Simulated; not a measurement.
# NbRu (P4/mmm): settings compared, part 2 of 2

**3. Single point, HF**

The input, input:

```
crystal:
  lattice:
    - [3.0, 0.0, 0.0]
    - [0.0, 3.0, 0.0]
    - [0.0, 0.0, 3.38]
  atoms:
    - { symbol: Ru, position: [0.5, 0.5, 0.5] }
    - { symbol: Nb, position: [0.0, 0.0, 0.0] }
hamiltonian:
  xc: hf
  pseudopotentials: { kind: paw }
kpoints:
  mp_grid: { grid: [5, 5, 4] }
scf:
  occupations: { method: fermi_dirac, width: 0.05 }
output:
  forces: true
  stress: true
  eigenvalues: true
```

Potentials or basis: built-in PAW.

Standard output:

```text
Warning: output.stress: scf.convergence.dr2_threshold = 1e-7 eV (the SCF's general default) is looser than the 2e-10 eV advised for a printed stress (1e-10 eV for each atom of the cell: 2). What an SCF threshold leaves in a stress goes as its square root, and in the free energy as the threshold itself, and one threshold admits the most on a small cell: of the crystals measured, under no hybrid functional and no lock of the moments, on runs that ended without the residual-converged pass, on stresses that held no estimate of that error, the worst erred by over 100 MPa in a component at 1e-7 eV an atom and by under 5 at 1e-10. Set scf.convergence.dr2_threshold to 2e-10 eV or tighter. The threshold is an SCF's pass mark: one that does not reach it within its budget of iterations ends unconverged, or closes short of it on a stop that the run arms, and scf.convergence.dr2_threshold's page says what that costs each kind of run
Warning: output.stress: scf.exx.energy_threshold = 1e-6 eV is looser than the 2e-8 eV advised for a stress under a hybrid functional (1e-8 eV for each atom of the cell: 2). Every SCF of the exchange loop can meet its threshold on dr2 while the loop round them stops early: no threshold on dr2 bounds what that leaves in the stress. Set scf.exx.energy_threshold to 2e-8 eV or tighter. The threshold is the loop's pass mark: a loop that does not reach it within its budget of cycles ends unconverged, and scf.exx.energy_threshold's page has the law
GPUs: using 1 of 1 available (devices: 1).
Engine: dft, x86_64-unknown-linux-gnu
Pseudopotentials: kind: paw
Pseudopotential: Ru, paw, valence charge 16, recommended cutoff 420 eV (normal), Ru.paw
Pseudopotential: Nb, paw, valence charge 13, recommended cutoff 420 eV (normal), Nb.paw
Functional definition: HF
  exchange = exact_x
  correlation = 0
device memory: the entry about to start is reckoned to put 0.5 GiB on a device that reports 38.1 GiB free (of which the cap on the GPU budget leaves the run 18.0 GiB)
GPU FFT provider: cuFFT
GPU libraries: cuBLAS 13.8.2, cuFFT 12.4.0, cuSOLVER 12.3.4
Crystal: 2 atoms, lattice volume = 30.420 Å³
Basis set: ecut = 420 eV, 595 PW (Γ)
Bands: 19, of which v1, the nominal top of the filled ones, is band 15 counted from 1 (14 counted from 0)
Symmetry: 16 space group operations
Space group: P4/mmm (ITA 123), of the structure as read, at distance tolerance 3.1e-5 Å
k-points: 18 of 100
Non-local potential: Ru, projectors of the file, l = 0: 3, l = 1: 2, l = 2: 2, l = 3: 1
Non-local potential: Nb, projectors of the file, l = 0: 3, l = 1: 2, l = 2: 2, l = 3: 1
PAW form: soft (Blöchl's): semilocal exchange-correlation on the pseudo side does not see the compensation charge
PAW frozen core: Ru, regenerated for the run's functional, and the local potential with it (the file was generated under x = pbe(κ = 0.804, μ = 0.2195149727645171), c = pbe(β = 0.06672455060314922))
PAW frozen core: Nb, regenerated for the run's functional, and the local potential with it (the file was generated under x = pbe(κ = 0.804, μ = 0.2195149727645171), c = pbe(β = 0.06672455060314922))
PAW one-centre angular grid: Ru, 590 points (default); XC on 64 Gauss nodes
PAW one-centre angular grid: Nb, 590 points (default); XC on 64 Gauss nodes
Initial density: superposition of atomic densities (neutral atoms: chi_scale 0, normalization atom), corrected by the library's trained network
Initial wavefunctions: pseudopotential atomic-orbital guess
[... 201 lines left out ...]
at 1 of the mixer's solves, all of them in the SCFs whose states led to this one, it left a direction of its history that read negative out of its fit and stepped the other way along it
hybrid SCF converged: 11 outer / 71 inner (+8 warm-up), last move |dexx| = 1.52e-7 eV, tail = 2.77e-8 eV
Stability not checked: this state was not tested for a lower state beside it, because the functional holds exact exchange (a hybrid, or Hartree-Fock), whose exchange loop this test does not read (fock_operator; see scf.lower_state_search)
Free energy (F): -10322.723999 eV
Frozen-core exchange: fock
Harris-Foulkes:  -10322.723999 eV  (|F-HF|=5.02e-10)
Internal energy: -10322.720981 eV  (E = F + TS)
E sigma→0 (E₀):  -10322.722490 eV
Entropy (-TS):   -0.003018 eV (-1.509 meV/atom)
Fermi energy:    22.754057 eV
--- Per-component energies (eV) ---
  E_band       = -356.652977
  E_kinetic    = 909.532656
  E_local      = -1966.413273  (includes V_loc(G=0)·N_el)
  E_nonlocal   = 442.979962
  E_hartree    = 634.222898
  E_xc         = 0.000000
  E_vxc        = 0.000000  (∫ρ·V_xc dr)
  E_exx        = -412.745505  (= α·E_x^exact, valence–valence)
  E_paw        = -6377.208908  (= ΣΔE_a)
  E_vpaw       = -185.706483  (= ΣTr[D̂ρ^β])
  E_aug_tail   = -0.000188  (compensation charges beyond the density's cutoff)
  E_ewald      = -3549.901119
  E_core_change = -3.187503  (= ΣΔE_core)
  E_smearing   = -0.003018  (= −TS)
  E_closure    = -0.000000  (closes the sum)
  Σ components = -10322.723999   (vs F -10322.723999, Δ=-1.82e-12)
--- Forces (eV/Å), atoms counted from 1 ---
  atom   1  Ru     0.00000000    -0.00000000     0.00000000
  atom   2  Nb     0.00000000    -0.00000000     0.00000000
  max |Σ_I F_I| component: 1.58e-29 eV/Å
--- Stress (GPa, compression-positive) ---
       17.200088       0.000000       0.000000
        0.000000      17.200088       0.000000
        0.000000       0.000000      20.530243
  P = ⅓ Tr σ = 18.3101 GPa (183.101 kbar)
--- Band table (eV; the first three rows and the last of 18) ---
  k-point 0: bands = ["-68.9648", "-50.2893", "-33.4219", "-33.2981", "-33.2981", "-20.3672", "-20.0795", "-20.0795", "9.0691", "12.1576", "12.8606", "16.4576", "16.4576", "17.2029", "27.1445", "29.5481", "31.1520", "31.1520", "31.6338"]
  k-point 1: bands = ["-68.9629", "-50.2850", "-33.4364", "-33.2909", "-33.2909", "-20.5973", "-20.0986", "-20.0986", "10.7972", "13.2643", "13.9922", "16.7345", "16.7345", "17.5613", "22.1682", "28.1015", "28.2230", "28.2230", "30.8363"]
  k-point 2: bands = ["-68.9592", "-50.2814", "-33.4400", "-33.2828", "-33.2828", "-20.8271", "-20.1192", "-20.1192", "13.5730", "14.4295", "16.9856", "17.0896", "17.0896", "17.3932", "17.9432", "24.3215", "26.2131", "26.2131", "30.0463"]
  k-point 17: bands = ["-68.9097", "-50.1121", "-33.5988", "-33.5901", "-33.4293", "-20.8388", "-20.8169", "-20.5654", "13.4942", "14.1539", "14.5665", "16.4950", "16.6658", "17.4158", "21.3882", "29.4165", "30.6194", "30.8339", "36.4968"]
```

Run time: 19 s. Hardware: 1 × NVIDIA H100 80GB HBM3 with 2 threads of AMD EPYC 7R13 (Zen 3), shared host; peak memory 1.8 GiB.

Results:

```
Free energy            : -10322.7240 eV
Pressure               : 18.3 GPa
Band gap on the k mesh : none (metal or under the smearing width)
```

Stress tensor (GPa, compression positive):
```
17.20  0.00  0.00
 0.00 17.20  0.00
 0.00  0.00 20.53
```

Caveat: the k mesh is coarse (spacing up to 0.46 Å⁻¹), so the values aren't converged, least of all with exact exchange; so large a pressure means that the cell lies far from this level's equilibrium, or that cutoff or potentials fall short; the PAW data sets come from PBE, with cores solved anew for the run's functional, which leaves a small shift of forces and pressure; the thresholds are loose for stress.

**4. Relaxation of cell and atoms, HF**

input: that of step 3 with these lines changed.

```diff
@@ -19 +19,5 @@
   eigenvalues: true
+relax:
+  f_tol: 0.01
+  max_steps: 40
+  cell: { stress_tol: 0.05 }
```

It took 1.8 min on 1 × NVIDIA H100 80GB HBM3 with 2 threads of AMD EPYC 7R13 (Zen 3), shared host; peak memory 1.8 GiB.

Results (log left out):

* Free energy: -10322.9735 eV
* Relaxed volume: 16.33 Å³/atom
* Relaxed cell: a = 3.078 Å, b = 3.078 Å, c = 3.447 Å, α = 90.00°, β = 90.00°, γ = 90.00°
* Space group after relaxing (to 0.05 Å): P4/mmm (No. 123)
* Energy gained by relaxing: 124.8 meV/atom
* Ionic steps: 6
* Pressure after relaxing: 0.0 GPa
* Band gap on the k mesh: none (metal or under the smearing width)

Step by step:
```csv
step,energy change (eV),largest force (eV/Å),volume (Å³)
1,0.0000,0.0000,30.42
2,-0.1725,0.0000,34.37
3,-0.2390,0.0000,32.87
4,-0.2470,0.0000,32.73
5,-0.2473,0.0000,32.67
6,-0.2495,0.0000,32.67
```

Final structure:
```yaml
crystal:
  lattice:
    - [3.07849, 0.00000, 0.00000]
    - [0.00000, 3.07849, 0.00000]
    - [0.00000, 0.00000, 3.44678]
  atoms:
    - { symbol: Ru, position: [0.50000, 0.50000, 0.50000] }
    - { symbol: Nb, position: [0.00000, 0.00000, 0.00000] }
```

Levels at points of the mesh, in eV from the Fermi level:
| k point | band 12 | band 13 | band 14 | band 15 | band 16 | band 17 |
| --- | --- | --- | --- | --- | --- | --- |
| (0.00, 0.00, 0.00) | -6.62 | -6.62 | -6.27 | 4.84 | 5.89 | 7.11 |
| (0.00, 0.00, -0.50) | -6.05 | -5.60 | -5.06 | -4.85 | 0.68 | 2.52 |

Caveat: the k mesh is coarse (spacing up to 0.46 Å⁻¹), so the values aren't converged, least of all with exact exchange; the plane-wave basis is chosen anew once the cell has moved, so the energies of steps on either side of that aren't comparable; the PAW data sets come from PBE, with cores solved anew for the run's functional, which leaves a small shift of forces and pressure. Zero-point motion and thermal expansion aren't in these numbers.

**5. Summary**

| task | level | cell | cutoff (eV) | gap on the mesh (eV) | pressure (GPa) |
| --- | --- | --- | --- | --- | --- |
| single point | r2SCAN50 | as given | 500 | none | 0.4 |
| single point | HF | as given | 420 | none | 18.3 |
| relaxation of cell and atoms | HF | relaxed | 420 | none | 0.0 |

Alike in all rows: potentials or basis built-in PAW; no spin polarisation; k mesh 5 × 5 × 4; smearing fermi-dirac 0.05 eV; the mesh is coarse, so values aren't converged.

Caveats: all runs use coarse meshes; the PAW data sets come from PBE, with cores solved anew for the run's functional, which leaves a small shift of forces and pressure; the thresholds are loose for stress (some runs); so large a pressure means that the cell lies far from this level's equilibrium, or that cutoff or potentials fall short (some runs); the plane-wave basis is chosen anew once the cell has moved, so the energies of steps on either side of that aren't comparable (some runs).

Absolute energies hang on the potentials; compare differences alone.
